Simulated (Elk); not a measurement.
## ZrC: a sweep of one setting

```
Zr C
1.0
     0.00000    2.35643    2.35643
     2.35643    0.00000    2.35643
     2.35643    2.35643    0.00000
Zr C
1 1
Direct
  0.00000 0.00000 0.00000
  0.50000 0.50000 0.50000
```

Atoms are numbered in the order listed.

Conventional cell: a = 4.713 Å, b = 4.713 Å, c = 4.713 Å, α = 90.00°, β = 90.00°, γ = 90.00°. Zr (atom 1) has 6 C at 2.36 Å as nearest neighbours. C (atom 2) is surrounded by 6 Zr at 2.36 Å.

Structure from Materials Project entry mp-2795 (possibly hypothetical), not relaxed further.

Sphere radii of the base run: Zr 2.41, C 1.67 bohr.

The calculation used Elk 11.2.3 with local patches, DFT, PBE, all-electron APW+lo, Dirac cores, scalar-relativistic bands.

Numerical set-up: a Γ-centred 11×11×11 k mesh, Fermi–Dirac smearing of 0.0544 eV, R·Kmax = 8 on the mean sphere radius, lmax = 10, no spin polarisation; no run of a second program bears this one out, and levels, gaps and moments can depend on Elk's basis and start. One setting is then changed at a time.

```json
{"gmaxvr": "16.0 (base)", "free energy less the base's (meV/atom)": "0.0", "Zr1 1s below the Fermi level (eV)": "17810.82", "charge in the sphere of Zr1 (e)": "37.557", "loops": "19", "basis size at Γ": "190"}
{"gmaxvr": "8", "free energy less the base's (meV/atom)": "0.3", "Zr1 1s below the Fermi level (eV)": "17810.82", "charge in the sphere of Zr1 (e)": "37.557", "loops": "19", "basis size at Γ": "190"}
{"gmaxvr": "10", "free energy less the base's (meV/atom)": "-0.1", "Zr1 1s below the Fermi level (eV)": "17810.82", "charge in the sphere of Zr1 (e)": "37.557", "loops": "19", "basis size at Γ": "190"}
```

Cost: 3 timed runs behind this (inputs of 2 atoms) needed 26 to 43 s of wall time each, on one thread (processor not recorded).
